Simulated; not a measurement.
A crystal relaxed with r2SCAN+rVV10 has space group P6_3mc (No. 186) and a = 4.413 Å, c = 7.135 Å.

| atom | site | x | y | z |
| --- | --- | --- | --- | --- |
| Xx | 6c | 0.5382 | 0.0763 | 0.9231 |
| Xx | 2b | 0.3333 | 0.6667 | 0.2288 |
| N | 2b | 0.3333 | 0.6667 | 0.3747 |
| F | 2b | 0.3333 | 0.6667 | 0.9974 |

r2SCAN gives an indirect gap of 6.59 eV, from K to Γ; the least direct gap is 6.85 eV at Γ. With HSE06 the valence top lies at K and the conduction bottom at Γ, 7.85 eV higher; the smallest vertical gap, at Γ, is 8.13 eV. Meshes: r2SCAN 6×6×4, HSE06 6×6×2. r2SCAN's ε∞ is 1.7 in all directions.

Problem. Which element is Xx?
A. I
B. H
C. Li
D. Cl

Solution. B. Xx is H: H₄NF (P6_3mc) from a database of computed structures. H has 1 N at 1.04 Å and 1 F at 1.65 Å; N has 4 H at 1.04 Å; F has 4 H at 1.65 Å.

The values are computed, spin-unpolarised, and not measurements.

The meshes of the hybrids are coarse, so their gaps aren't converged to the digits shown.

For a response run the program warns that the ground state's bands aren't all converged, so ε∞ carries an extra error.

Cost: 7 timed runs behind this (inputs of 12 atoms) took 5.4 to 36 s of wall time each (median 12 s), on one NVIDIA H100 GPU, with 2 threads of AMD EPYC 7R13 (Zen 3). The hosts were shared with other jobs. The program was a development build.
